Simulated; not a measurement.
Crystal: NbRu.

```
Ru Nb
1.0
     3.18400    0.00000    0.00000
     0.00000    3.18400    0.00000
     0.00000    0.00000    3.18400
Ru Nb
1 1
Direct
  0.50000 0.50000 0.50000
  0.00000 0.00000 0.00000
```

```yaml
Program: an electronic-structure code
Task: relaxation of cell and atoms
Functional: r2SCAN
Dispersion: D3(BJ)
Potentials_or_basis: built-in PAW
Cutoff: 500 eV
Density_cutoff: 2000 eV
k_mesh: 8 × 8 × 8
Occupations: methfessel-paxton, width 0.15 eV
Spin: no spin polarisation
```

At the start: volume 16.14 Å³/atom.

Task: How do energy, volume and symmetry change on relaxing?

Result: Over 4 steps the energy falls by 15.4 meV/atom and the volume is 15.57 Å³/atom (-3.5 %); space group Pm-3m (No. 221, to 0.05 Å).

Step by step:
| step | energy change (eV) | largest force (eV/Å) | volume (Å³) |
| --- | --- | --- | --- |
| 1 | 0.0000 | 0.0000 | 32.28 |
| 2 | -0.0310 | 0.0000 | 31.27 |
| 3 | -0.0315 | 0.0000 | 31.14 |
| 4 | -0.0308 | 0.0000 | 31.14 |

Final structure:
```
Ru Nb
1.0
     3.14623    0.00000    0.00000
     0.00000    3.14623    0.00000
     0.00000    0.00000    3.14623
Ru Nb
1 1
Direct
  0.50000 0.50000 0.50000
  0.00000 0.00000 0.00000
```

Caveat: the PAW data sets were made with another functional, which shifts forces and pressure a little; pairwise dispersion overbinds metals, which lowers pressure and volume; the dispersion damping was fitted for another functional or another form of the correction.

Run time: the r2SCAN+D3(BJ) cell relaxation behind this (2 atoms in its input) took 9.3 s of wall time on 2 threads of Arm Neoverse V1. The host was shared with other jobs. The program was a development build.
